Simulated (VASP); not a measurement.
# GaSb: energy and pressure at two fixed cells

GaSb, R3m (no. 160), 2 atoms in the cell. RMS-B86bl; PAW potentials Sb, Ga_d (PBE set).

Second cell: the displaced cell, volume scaled by 1.03.

## Input

INCAR:
```
SYSTEM = GaSb
PREC     = Accurate       ! precision mode
ENCUT    = 600            ! plane-wave cutoff, eV
EDIFF    = 1E-7           ! SCF threshold, eV
ISMEAR   = 0              ! smearing method
SIGMA    = 0.02           ! smearing width, eV
LREAL    = .False.        ! projectors in reciprocal space
LASPH    = .True.         ! aspherical terms in the spheres
GGA_COMPAT= .False.      
ALGO     = Normal         ! electronic algorithm
NELM     = 150            ! most SCF steps
ISIF     = 2              ! what is computed and relaxed
LWAVE    = .False.        ! write WAVECAR
LCHARG   = .False.        ! write CHGCAR
METAGGA  = RMSB86BL       ! meta-GGA
LMIXTAU  = .True.       
NBANDS   = 16             ! bands
KPAR     = 4            
LMAXTAU  = 6             
```

KPOINTS:
```
Automatic mesh
0
Gamma
  10 10 10
  0 0 0
```

POSCAR.step1:
```
GaSb
1.0
    0.0000000000      3.0892890986      3.0892890986
    3.0892890986      0.0000000000      3.0892890986
    3.0892890986      3.0892890986      0.0000000000
Sb Ga
1 1
Direct
    0.7500000000      0.7500000000      0.7500000000
    0.0047184600      0.0047184600      0.0047184600
```

POSCAR.step2:
```
GaSb
1.0
    0.0000000000      3.0590000000      3.0590000000
    3.0590000000      0.0000000000      3.0590000000
    3.0590000000      3.0590000000      0.0000000000
Sb Ga
1 1
Direct
    0.7500000000      0.7500000000      0.7500000000
    0.0047184600      0.0047184600      0.0047184600
```

Commands (each step's output is kept before the next begins):
```
cat potpaw_PBE.64/Sb/POTCAR potpaw_PBE.64/Ga_d/POTCAR > POTCAR
cp POSCAR.step1 POSCAR
mpirun -np 4 vasp_std > vasp.out
rm WAVECAR CHG
cp POSCAR.step2 POSCAR
mpirun -np 4 vasp_std > vasp.out
```

## Result

- Energy of the cell in POSCAR.step1 less that of the cell in POSCAR.step2 (eV/atom): -0.0019
- Pressure on the cell in POSCAR.step2 (GPa): 1.3
- Gap of the cell in POSCAR.step2 on the mesh (eV): 0.06

POSCAR.step1 is the displaced cell, volume scaled by 1.03; POSCAR.step2 is the given cell with its last atom moved by 0.05 A along a1+a2+a3, and the other values belong to it.

Limits: Spin-orbit coupling is left out, and with elements this heavy it changes the gap; one atom is displaced by 0.05 Å on purpose; pressure, forces and gap belong to that cell (POSCAR.step2), and the energy difference is that of POSCAR.step1 less this one; the gap is that of the mesh's own k points, so odd and even meshes can disagree.

VASP 6.6.1 took 1149 s on 4 cores (AMD EPYC 7R43 (Zen 3)), a shared host.
